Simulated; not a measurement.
AlAs:

```
As Al
1.0
     0.00000    2.83040    2.83040
     2.83040    0.00000    2.83040
     2.83040    2.83040    0.00000
As Al
1 1
Cartesian
  4.2456 4.2456 4.2456
  0.0000 0.0000 0.0000
```

Program: an electronic-structure code. Alike in all runs: no spin polarisation; cell as given; k mesh 8 × 8 × 8. Hardware: 2 threads of Intel(R) Xeon(R) Processor @ 2.50GHz (Skylake/Cascade Lake), on a shared host.

Q: Order these runs on this cell by their wall time, lowest first.
A. task band structure; level rPW86-PBE; potentials or basis built-in PAW; cutoff (eV) 420; smearing fermi-dirac 0.05 eV; points for each segment of the path 14
B. task Born charges and dielectric tensor; level LDA; potentials or basis built-in PAW; cutoff (eV) 420; smearing fixed
C. task band structure; level LDA; potentials or basis PseudoDojo standard (LDA files); cutoff (eV) 1088; smearing fermi-dirac 0.05 eV; points for each segment of the path 14
D. task single point; level PBE; potentials or basis built-in PAW; cutoff (eV) 500; smearing fermi-dirac 0.05 eV

A: D (3.8 s), A (8.9 s), C (25 s), B (67 s).
